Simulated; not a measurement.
SrAlSi under pressure

Theory: DFT PBE, scalar-relativistic, plane waves, PAW. Run with 420 eV cutoff, 12×12×10 k-mesh, Gaussian smearing of 0.10 eV, no spin polarisation.

Starting point, cell and atoms relaxed:

```
Sr Al Si
1.0
     4.26892    0.00000    0.00000
    -2.13446    3.69699    0.00000
     0.00000    0.00000    4.74055
Sr Al Si
1 1 1
Direct
  0.00000 0.00000 0.00000
  0.66667 0.33333 0.50000
  0.33333 0.66667 0.50000
```

Cell and atoms are relaxed at each pressure within the symmetry of the start, at zero temperature, so transitions that lower the symmetry aren't seen. The k-mesh given is that at zero pressure and may differ at others. a, b and c are the lengths of the cell vectors above. 

Pressures computed: -1, 1, 4, 12, 25, 50, 90 GPa.

Problem. At which pressure does the cell have a = 4.177, b = 4.177 and c = 2.967 Å?

Solution. About 50 GPa, where V/V0 = 0.599.

Timing: 8 of the runs behind this (inputs of 3 atoms) took 14 to 42 s of wall time each (median 20 s), on one thread (processor not recorded). For example: PBE cell relaxation, 42 s. The program was a development build.
